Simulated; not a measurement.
Input for the program (plane-wave DFT, PAW):

```yaml
crystal:
  lattice:
    - [0.0, 4.3124976225, 4.3124976225]
    - [4.3124976225, 0.0, 4.3124976225]
    - [4.3124976225, 4.3124976225, 0.0]
  atoms:
    - { symbol: Ti, position: [0.85681086, 0.38106305, 0.38106305] }
    - { symbol: Ti, position: [0.38106305, 0.38106305, 0.38106305] }
    - { symbol: Ti, position: [0.38106305, 0.38106305, 0.85681086] }
    - { symbol: Ti, position: [0.86893695, 0.39318914, 0.86893695] }
    - { symbol: Ti, position: [0.86893695, 0.86893695, 0.86893695] }
    - { symbol: Ti, position: [0.39318914, 0.86893695, 0.86893695] }
    - { symbol: Ti, position: [0.86893695, 0.86893695, 0.39318914] }
    - { symbol: Ti, position: [0.38106305, 0.85681086, 0.38106305] }
    - { symbol: C, position: [0.625, 0.625, 0.625] }
    - { symbol: C, position: [0.125, 0.625, 0.625] }
    - { symbol: C, position: [0.625, 0.625, 0.125] }
    - { symbol: C, position: [0.625, 0.125, 0.625] }
basis:
  ecutwfc: 420
kpoints:
  mp_grid: { grid: [8, 8, 8] }
hamiltonian:
  xc: pbe
scf:
  occupations: { method: gaussian, width: 0.1 }
output:
  forces: true
  stress: true
  eigenvalues: true
  write_density: true
  write_potential: true
  elf: true
  volumetric_format: npy
relax:
  adjacent_minimum: "off"
  f_tol: 0.005
  max_steps: 80
  cell: { stress_tol: 0.05 }
```

Command:
```bash
dft run input.yaml --threads 2 --pin off --max-ram 5120MiB --backend cpu --events-out ev --progress --plain --runs-dir out
```

All numbers below come from DFT PBE, scalar-relativistic, plane waves, PAW.

Abridged output:

```
Pseudopotentials: kind: paw
Pseudopotential: Ti, paw, valence charge 12, recommended cutoff 420 eV (normal)
Pseudopotential: C, paw, valence charge 4, recommended cutoff 420 eV (normal)
Functional definition: PBE
Crystal: 12 atoms, lattice volume = 160.405 Å³
Basis set: ecut = 420 eV, 3119 PW (Γ), exchange–correlation on 90×90×90 points (8 copies of the dense FFT grid, shifted against one another)
Bands: 68, of which v1, the nominal top of the filled ones, is band 56 counted from 1 (55 counted from 0)
Symmetry: 48 space group operations
Space group: Fd-3m (ITA 227), of the structure as read, at distance tolerance 5.4e-5 Å
k-points: 29 of 512
Initial density: superposition of atomic densities (neutral atoms: chi_scale 0, normalization atom), corrected by the library's trained network
Initial wavefunctions: pseudopotential atomic-orbital guess
Functional: x = pbe(κ = 0.804, μ = 0.21951497), c = pbe(β = 0.06672455)
SCF iter   1: F=—  HF=-21009.090118 eV  |F-HF|=—  |Δ(HF+E_count)|=         —  Δρ=3.81e-3  dr2=2.71e-2  ethr=1.77e-3  ⟨swp⟩=5.5  Hψ=7565  notcnv=0
SCF iter   2: F=—  HF=-21009.086670 eV  |F-HF|=—  |Δ(HF+E_count)|=   3.45e-3  Δρ=1.94e-3  dr2=6.37e-3  ethr=2.42e-5  ⟨swp⟩=2.0  Hψ=2795  notcnv=0
SCF iter   3: F=—  HF=-21009.086999 eV  |F-HF|=—  |Δ(HF+E_count)|=   3.29e-4  Δρ=6.09e-4  dr2=9.83e-4  ethr=5.68e-6  ⟨swp⟩=2.0  Hψ=2354  notcnv=0
SCF iter   4: F=—  HF=-21009.086932 eV  |F-HF|=—  |Δ(HF+E_count)|=   6.68e-5  Δρ=1.24e-4  dr2=2.73e-5  ethr=8.78e-7  ⟨swp⟩=2.0  Hψ=2423  notcnv=0
SCF iter   5: F=—  HF=-21009.087033 eV  |F-HF|=—  |Δ(HF+E_count)|=   1.01e-4  Δρ=4.07e-5  dr2=3.05e-6  ethr=2.44e-8  ⟨swp⟩=2.0  Hψ=2502  notcnv=0
SCF iter   6: F=—  HF=-21009.087033 eV  |F-HF|=—  |Δ(HF+E_count)|=   4.38e-7  Δρ=1.02e-5  dr2=2.04e-7  ethr=2.72e-9  ⟨swp⟩=2.1  Hψ=2950  notcnv=0
SCF iter   7: F=-21009.087033 eV  HF=-21009.087033 eV  |F-HF|=9.75e-10  |Δ(HF+E_count)|=   2.44e-8  Δρ=2.39e-6  dr2=8.55e-9  ethr=8.93e-11  ⟨swp⟩=13.5  Hψ=11979  notcnv=0
SCF 1 converged in 7 iterations: F = -21009.087033 eV  dr2 = 8.55e-9
relax step   1: F+E_penalty+E_count = -21009.08703260 eV  Δ(F+E_penalty+E_count) = +0.000e0 eV  max|allowed force component| = 1.279e-2 eV/Å  Δτ_max = 0.0000 Å  P = +0.425 GPa  Ω = 160.405 Å³  (7 SCF iters, dr2 threshold 1.00e-7 eV, accepted)
Crystal: 12 atoms, lattice volume = 161.931 Å³
Basis set: ecut = 420 eV, 3143 PW (Γ), exchange–correlation on 90×90×90 points (8 copies of the dense FFT grid, shifted against one another)
Initial density: handed on by an earlier stage of this run
Initial wavefunctions: those handed on with the density
SCF iter   1: F=—  HF=-21009.083570 eV  |F-HF|=—  |Δ(HF+E_count)|=         —  Δρ=1.25e-3  dr2=4.40e-3  ethr=4.12e-6  ⟨swp⟩=2.4  Hψ=9100  notcnv=0
SCF iter   2: F=—  HF=-21009.082801 eV  |F-HF|=—  |Δ(HF+E_count)|=   7.69e-4  Δρ=6.23e-4  dr2=1.88e-3  ethr=3.93e-6  ⟨swp⟩=2.0  Hψ=2187  notcnv=0
SCF iter   3: F=—  HF=-21009.082390 eV  |F-HF|=—  |Δ(HF+E_count)|=   4.11e-4  Δρ=2.98e-4  dr2=2.75e-4  ethr=1.68e-6  ⟨swp⟩=2.0  Hψ=2591  notcnv=0
SCF iter   4: F=—  HF=-21009.082412 eV  |F-HF|=—  |Δ(HF+E_count)|=   2.22e-5  Δρ=7.68e-5  dr2=1.19e-5  ethr=2.46e-7  ⟨swp⟩=2.0  Hψ=2670  notcnv=0
SCF iter   5: F=-21009.082408 eV  HF=-21009.082408 eV  |F-HF|=1.51e-7  |Δ(HF+E_count)|=   3.56e-6  Δρ=1.44e-5  dr2=4.16e-7  ethr=1.06e-8  ⟨swp⟩=2.0  Hψ=2668  notcnv=0
SCF iter   6: F=-21009.082408 eV  HF=-21009.082408 eV  |F-HF|=1.17e-8  |Δ(HF+E_count)|=   5.42e-8  Δρ=3.99e-6  dr2=2.87e-8  ethr=3.72e-10  ⟨swp⟩=8.4  Hψ=12383  notcnv=0
SCF 2 converged in 6 iterations: F = -21009.082408 eV  dr2 = 2.87e-8
relax step   2: F+E_penalty+E_count = -21009.08240841 eV  Δ(F+E_penalty+E_count) = +4.624e-3 eV  max|allowed force component| = 5.963e-2 eV/Å  Δτ_max = 0.0098 Å  P = -0.436 GPa  Ω = 161.931 Å³  energy of the carried Pulay correction = -1.322e-3 eV  (6 SCF iters, dr2 threshold 4.51e-7 eV, rejected (line search))
Crystal: 12 atoms, lattice volume = 160.930 Å³
SCF iter   1: F=—  HF=-21009.088075 eV  |F-HF|=—  |Δ(HF+E_count)|=         —  Δρ=8.61e-4  dr2=2.27e-3  ethr=2.11e-6  ⟨swp⟩=2.6  Hψ=8968  notcnv=0
SCF iter   2: F=—  HF=-21009.087691 eV  |F-HF|=—  |Δ(HF+E_count)|=   3.83e-4  Δρ=4.46e-4  dr2=9.76e-4  ethr=2.03e-6  ⟨swp⟩=2.0  Hψ=2168  notcnv=0
SCF iter   3: F=—  HF=-21009.087474 eV  |F-HF|=—  |Δ(HF+E_count)|=   2.18e-4  Δρ=2.02e-4  dr2=1.09e-4  ethr=8.71e-7  ⟨swp⟩=2.0  Hψ=2598  notcnv=0
SCF iter   4: F=—  HF=-21009.087436 eV  |F-HF|=—  |Δ(HF+E_count)|=   3.73e-5  Δρ=5.36e-5  dr2=6.42e-6  ethr=9.77e-8  ⟨swp⟩=2.0  Hψ=2670  notcnv=0
SCF iter   5: F=—  HF=-21009.087539 eV  |F-HF|=—  |Δ(HF+E_count)|=   1.03e-4  Δρ=1.05e-5  dr2=2.00e-7  ethr=5.74e-9  ⟨swp⟩=2.0  Hψ=2666  notcnv=0
SCF iter   6: F=—  HF=-21009.087539 eV  |F-HF|=—  |Δ(HF+E_count)|=   2.71e-8  Δρ=2.82e-6  dr2=1.40e-8  ethr=1.78e-10  ⟨swp⟩=2.0  Hψ=2538  notcnv=0
SCF iter   7: F=—  HF=-21009.087539 eV  |F-HF|=—  |Δ(HF+E_count)|=   3.52e-9  Δρ=9.23e-7  dr2=1.48e-9  ethr=1.25e-11  ⟨swp⟩=2.0  Hψ=3317  notcnv=0
SCF iter   8: F=—  HF=-21009.087539 eV  |F-HF|=—  |Δ(HF+E_count)|=  3.71e-10  Δρ=2.67e-7  dr2=1.27e-10  ethr=1.32e-12  ⟨swp⟩=2.3  Hψ=3245  notcnv=0
SCF iter   9: F=-21009.087539 eV  HF=-21009.087539 eV  |F-HF|=3.64e-12  |Δ(HF+E_count)|=  1.46e-11  Δρ=5.98e-8  dr2=3.96e-12  ethr=1.00e-12  ⟨swp⟩=6.2  Hψ=7854  notcnv=0
SCF 3 converged in 9 iterations: F = -21009.087539 eV  dr2 = 3.96e-12
relax step   3: F+E_penalty+E_count = -21009.08753910 eV  Δ(F+E_penalty+E_count) = -5.065e-4 eV  max|allowed force component| = 6.005e-3 eV/Å  Δτ_max = 0.0029 Å  P = +0.080 GPa  Ω = 160.930 Å³  energy of the carried Pulay correction = -4.566e-4 eV  (9 SCF iters, accepted)
Crystal: 12 atoms, lattice volume = 160.991 Å³
SCF iter   1: F=—  HF=-21009.087424 eV  |F-HF|=—  |Δ(HF+E_count)|=         —  Δρ=1.61e-4  dr2=9.62e-5  ethr=1.01e-7  ⟨swp⟩=1.0  Hψ=7563  notcnv=0
SCF iter   2: F=—  HF=-21009.087411 eV  |F-HF|=—  |Δ(HF+E_count)|=   1.30e-5  Δρ=6.09e-5  dr2=2.08e-5  ethr=8.59e-8  ⟨swp⟩=2.0  Hψ=2384  notcnv=0
SCF iter   3: F=—  HF=-21009.087408 eV  |F-HF|=—  |Δ(HF+E_count)|=   3.25e-6  Δρ=2.06e-5  dr2=2.95e-6  ethr=1.86e-8  ⟨swp⟩=2.0  Hψ=2537  notcnv=0
SCF iter   4: F=—  HF=-21009.087508 eV  |F-HF|=—  |Δ(HF+E_count)|=   1.00e-4  Δρ=6.18e-6  dr2=1.87e-7  ethr=2.63e-9  ⟨swp⟩=2.0  Hψ=2554  notcnv=0
SCF iter   5: F=-21009.087508 eV  HF=-21009.087508 eV  |F-HF|=3.00e-9  |Δ(HF+E_count)|=   5.41e-8  Δρ=2.04e-6  dr2=7.48e-9  ethr=1.67e-10  ⟨swp⟩=2.0  Hψ=2653  notcnv=0
SCF iter   6: F=-21009.087508 eV  HF=-21009.087508 eV  |F-HF|=2.58e-10  |Δ(HF+E_count)|=   1.15e-9  Δρ=4.87e-7  dr2=4.87e-10  ethr=6.68e-12  ⟨swp⟩=4.8  Hψ=9814  notcnv=0
SCF 4 converged in 6 iterations: F = -21009.087508 eV  dr2 = 4.87e-10
relax step   4: F+E_penalty+E_count = -21009.08750786 eV  Δ(F+E_penalty+E_count) = +3.125e-5 eV  max|allowed force component| = 2.058e-3 eV/Å  Δτ_max = 0.0004 Å  P = -0.026 GPa  Ω = 160.991 Å³  energy of the carried Pulay correction = -5.095e-4 eV  (6 SCF iters, dr2 threshold 1.60e-8 eV, accepted)
Initial wavefunctions: pseudopotential atomic-orbital guess (no wavefunctions were taken with the density)
SCF iter   1: F=—  HF=-21009.087877 eV  |F-HF|=—  |Δ(HF+E_count)|=         —  Δρ=5.19e-5  dr2=1.20e-7  ethr=2.29e-7  ⟨swp⟩=3.1  Hψ=12029  notcnv=0
SCF iter   2: F=—  HF=-21009.087989 eV  |F-HF|=—  |Δ(HF+E_count)|=   1.12e-4  Δρ=2.64e-5  dr2=2.85e-8  ethr=1.07e-10  ⟨swp⟩=2.3  Hψ=2902  notcnv=0
SCF iter   3: F=—  HF=-21009.087992 eV  |F-HF|=—  |Δ(HF+E_count)|=   3.25e-6  Δρ=1.44e-6  dr2=2.06e-10  ethr=2.55e-11  ⟨swp⟩=1.9  Hψ=2024  notcnv=0
SCF iter   4: F=-21009.087992 eV  HF=-21009.087992 eV  |F-HF|=7.28e-12  |Δ(HF+E_count)|=   8.31e-9  Δρ=1.33e-7  dr2=1.68e-11  ethr=1.00e-12  ⟨swp⟩=1.0  Hψ=1973  notcnv=0
SCF iter   5: F=-21009.087992 eV  HF=-21009.087992 eV  |F-HF|=0.00e0  |Δ(HF+E_count)|=  1.09e-11  Δρ=4.12e-8  dr2=3.14e-12  ethr=1.00e-12  ⟨swp⟩=1.0  Hψ=1972  notcnv=0
SCF iter   6: F=-21009.087992 eV  HF=-21009.087992 eV  |F-HF|=3.64e-12  |Δ(HF+E_count)|=  1.09e-11  Δρ=1.35e-8  dr2=3.11e-13  ethr=1.00e-12  ⟨swp⟩=1.0  Hψ=1972  notcnv=0
SCF iter   7: F=-21009.087992 eV  HF=-21009.087992 eV  |F-HF|=3.64e-12  |Δ(HF+E_count)|=  7.28e-12  Δρ=7.18e-9  dr2=8.66e-14  ethr=1.00e-12  ⟨swp⟩=1.0  Hψ=1972  notcnv=0
SCF iter   8: F=-21009.087992 eV  HF=-21009.087992 eV  |F-HF|=7.28e-12  |Δ(HF+E_count)|=    0.00e0  Δρ=1.11e-9  dr2=1.90e-15  ethr=1.00e-12  ⟨swp⟩=3.2  Hψ=5081  notcnv=0
SCF 5 converged in 8 iterations: F = -21009.087992 eV  dr2 = 1.90e-15
SCF converged after 8 iterations
Free energy (F): -21009.087992 eV
Harris-Foulkes:  -21009.087992 eV  (|F-HF|=7.28e-12)
Internal energy: -21009.067530 eV  (E = F + TS)
E sigma→0 (E₀):  -21009.077761 eV
Entropy (-TS):   -0.020462 eV (-1.705 meV/atom)
Fermi energy:    12.956122 eV
--- Per-component energies (eV) ---
  E_band       = -1211.925670
  E_kinetic    = 2539.180802
  E_local      = -7309.219047  (includes V_loc(G=0)·N_el)
  E_nonlocal   = 159.722783
  E_hartree    = 3002.938477
  E_xc         = -979.050436
  E_vxc        = -1223.450348  (∫ρ·V_xc dr)
  E_paw        = -8771.328911  (= ΣΔE_a)
  E_vpaw       = -1384.037831  (= ΣTr[D̂ρ^β])
  E_aug_tail   = 0.001016  (compensation charges beyond the density's cutoff)
  E_ewald      = -9651.312213
  E_smearing   = -0.020462  (= −TS)
--- Forces (eV/Å), atoms counted from 1 ---
  atom   1  Ti     0.00206459    -0.00206459    -0.00206459
  atom   2  Ti     0.00206459     0.00206459     0.00206459
  atom   3  Ti    -0.00206459    -0.00206459     0.00206459
  atom   4  Ti     0.00206459    -0.00206459     0.00206459
  atom   5  Ti    -0.00206459    -0.00206459    -0.00206459
  atom   6  Ti    -0.00206459     0.00206459     0.00206459
  atom   7  Ti     0.00206459     0.00206459    -0.00206459
  atom   8  Ti    -0.00206459     0.00206459    -0.00206459
  atom   9  C      0.00000000     0.00000000     0.00000000
  atom  10  C      0.00000000     0.00000000     0.00000000
  atom  11  C      0.00000000     0.00000000     0.00000000
  atom  12  C      0.00000000     0.00000000     0.00000000
--- Stress (GPa, compression-positive) ---
       -0.022267       0.000000       0.000000
        0.000000      -0.022267       0.000000
        0.000000       0.000000      -0.022267
  P = ⅓ Tr σ = -0.0223 GPa (-0.223 kbar)
--- Band table (eV; the first three rows and the last of 29) ---
  k-point 0: bands = ["-43.7388", "-43.6663", "-43.6559", "-43.6559", "-43.6559", "-43.6320", "-43.6320", "-43.6320", "-20.2766", "-20.2452", "-20.2452", "-20.2452", "-20.2316", "-20.1829", "-20.1829", "-19.9374", "-19.9374", "-19.9374", "-19.9046", "-19.9046", "-19.9046", "-19.8081", "-19.8081", "-19.8050", "-19.8050", "-19.8050", "-19.7907", "-19.7907", "-19.7907", "-19.7470", "-19.7470", "-19.7470", "1.6150", "3.0735", "3.0735", "3.0735", "7.8111", "8.0893", "8.0893", "8.0893", "9.7597", "9.7597", "10.4802", "10.4802", "10.4802", "10.5771", "10.5771", "10.5771", "10.8362", "11.3415", "11.4200", "11.4200", "12.2691", "12.2691", "12.2691", "13.2125", "13.6754", "13.6754", "13.6754", "14.088 ...
  k-point 1: bands = ["-43.7362", "-43.6673", "-43.6574", "-43.6550", "-43.6550", "-43.6330", "-43.6330", "-43.6323", "-20.2683", "-20.2379", "-20.2379", "-20.2348", "-20.2204", "-20.1742", "-20.1742", "-19.9440", "-19.9376", "-19.9376", "-19.9084", "-19.9084", "-19.9006", "-19.8146", "-19.8138", "-19.8138", "-19.8080", "-19.8080", "-19.7948", "-19.7935", "-19.7935", "-19.7627", "-19.7484", "-19.7484", "1.6652", "3.0349", "3.0742", "3.0742", "7.8772", "8.0684", "8.1646", "8.1646", "9.7500", "9.7500", "10.1924", "10.4498", "10.4498", "10.5192", "10.5192", "10.6037", "11.0525", "11.4488", "11.5367", "11.5367", "12.2374", "12.2636", "12.2636", "13.1417", "13.6202", "13.7067", "13.7067", "14.007 ...
  k-point 2: bands = ["-43.7289", "-43.6728", "-43.6586", "-43.6525", "-43.6525", "-43.6356", "-43.6356", "-43.6330", "-20.2473", "-20.2184", "-20.2184", "-20.2160", "-20.1788", "-20.1517", "-20.1517", "-19.9621", "-19.9439", "-19.9439", "-19.9120", "-19.9120", "-19.8896", "-19.8422", "-19.8367", "-19.8367", "-19.8180", "-19.8180", "-19.8060", "-19.8029", "-19.7905", "-19.7905", "-19.7530", "-19.7530", "1.8025", "2.9253", "3.0758", "3.0758", "8.0177", "8.0650", "8.3752", "8.3752", "9.7184", "9.7184", "9.7698", "10.2268", "10.2268", "10.5482", "10.5482", "10.6707", "11.2936", "11.6986", "11.7868", "11.7868", "12.1663", "12.2532", "12.2532", "12.9700", "13.4874", "13.7738", "13.7738", "13.8410 ...
  k-point 28: bands = ["-43.6937", "-43.6937", "-43.6635", "-43.6635", "-43.6411", "-43.6411", "-43.6365", "-43.6365", "-20.1723", "-20.1723", "-20.1347", "-20.1347", "-20.0510", "-20.0510", "-20.0415", "-20.0415", "-20.0169", "-20.0169", "-19.9871", "-19.9871", "-19.8752", "-19.8752", "-19.8595", "-19.8595", "-19.8433", "-19.8433", "-19.8370", "-19.8370", "-19.8010", "-19.8010", "-19.7880", "-19.7880", "2.4190", "2.4190", "3.0534", "3.0534", "8.5422", "8.5422", "8.8654", "8.8654", "9.5182", "9.5182", "9.5856", "9.5856", "10.2230", "10.2230", "10.3917", "10.3917", "11.6306", "11.6306", "11.9244", "11.9244", "12.6286", "12.6286", "12.6310", "12.6310", "13.1467", "13.1467", "13.3114", "13.3114 ...
--- Relaxed structure (4 steps of the walk, 3 accepted, 1 SCFs on fresh bases) ---
  F+E_penalty+E_count = -21009.08799209 eV   max|allowed force component| = 2.065e-3 eV/Å   (the final SCF, on the basis selected at the relaxed cell)
  cell:  # Å, volume = 160.9913 Å³
    - [0.0, 4.31775009, 4.31775009]
    - [4.31775009, 0.0, 4.31775009]
    - [4.31775009, 4.31775009, 0.0]
  atoms:
    - { symbol: Ti, position: [0.85630719, 0.38123093, 0.38123093] }
    - { symbol: Ti, position: [0.38123093, 0.38123093, 0.38123093] }
    - { symbol: Ti, position: [0.38123093, 0.38123093, 0.85630719] }
    - { symbol: Ti, position: [0.86876906, 0.39369280, 0.86876906] }
    - { symbol: Ti, position: [0.86876906, 0.86876906, 0.86876906] }
    - { symbol: Ti, position: [0.39369280, 0.86876906, 0.86876906] }
    - { symbol: Ti, position: [0.86876906, 0.86876906, 0.39369280] }
    - { symbol: Ti, position: [0.38123093, 0.85630719, 0.38123093] }
    - { symbol: C, position: [0.625, 0.625, 0.625] }
    - { symbol: C, position: [0.125, 0.625, 0.625] }
    - { symbol: C, position: [0.625, 0.625, 0.125] }
    - { symbol: C, position: [0.625, 0.125, 0.625] }
```

The relaxation met its thresholds.

Time: 50 s on 2 threads of Arm Neoverse V2, on a shared host, peak memory 0.65 GiB.